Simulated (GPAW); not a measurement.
Runs of GPAW 26.7.0 on NiPt3. The structure is cubic, space group Pm-3m (No. 221). Conventional cell: a = 3.855 Å, b = 3.855 Å, c = 3.855 Å, α = 90.00°, β = 90.00°, γ = 90.00°. Around Pt (site symmetry 4/mmm) lie 8 Pt at 2.73 Å and 4 Ni at 2.73 Å. Around Ni (site symmetry m-3m) lie 12 Pt at 2.73 Å. The cell comes from a database or a generator and needn't be the stable form of this composition.

```tsv
task	level	potentials or basis	cell	k mesh	band path	band points	optimizer	fmax	max steps	gap on the mesh (eV)	pressure (GPa)	moment (μB)
band structure	LDA	the program's PAW data sets (release 1.2.1) made for this functional, pw	as given	6 × 6 × 6	GXMGRX,MR	100	-	-	-	-	-12.1	0.86
relaxation of cell and atoms	PBEsol	PAW data sets generated in the run's folder for this functional, pw	relaxed to 5 GPa	5 × 5 × 5	-	-	BFGS	0.02 eV/Å	60	none	5.0	(b)
relaxation of cell and atoms	PBEsol	PAW data sets generated in the run's folder for this functional, pw	relaxed to 10 GPa	5 × 5 × 5	-	-	BFGS	0.02 eV/Å	60	none	9.9	1.19
relaxation of cell and atoms	PBEsol	PAW data sets generated in the run's folder for this functional, pw	relaxed to 30 GPa	5 × 5 × 5	-	-	BFGS	0.02 eV/Å	60	none	30.0	0.82
band structure	PBEsol	PAW data sets generated in the run's folder for this functional, pw	as given	6 × 6 × 6	GXMGRX,MR	100	-	-	-	-	(a)	0.99
relaxation of cell and atoms	PBEsol	PAW data sets generated in the run's folder for this functional, pw	relaxed to 20 GPa	5 × 5 × 5	-	-	BFGS	0.02 eV/Å	60	none	20.0	0.99
relaxation of cell and atoms	PBEsol	PAW data sets generated in the run's folder for this functional, pw	relaxed	5 × 5 × 5	-	-	BFGS	0.02 eV/Å	60	none	0.1	1.51
```

Alike in all rows: spin collinear, ferromagnetic start; cutoff (eV) 600; smearing fermi-dirac 0.05 eV.

Fill in the values left out.

(a) -5.7; (b) 1.33.

Caveats: the stock nickel data set gives pressures a few GPa off other programs; each step starts from the last one's moments, so a moment once lost doesn't come back (some runs); the real-space grid changes only in steps as the cell moves (some runs); spin-orbit coupling is left out, which moves the levels of the heavy elements (some runs).

A k mesh can miss the band edges, and the runs leave out spin-orbit coupling on Pt.

A gap of «none» marks a metal or a gap under the smearing width.

Wall-clock times with 4 atoms in the input: PBEsol cell relaxation (5 runs), 3.2 to 5.1 min each; PBEsol band structure, 5.8 min; LDA band structure, 5.9 min. They ran on one thread of Arm Neoverse V2. This isn't a like-for-like benchmark. The hosts were shared with other jobs.
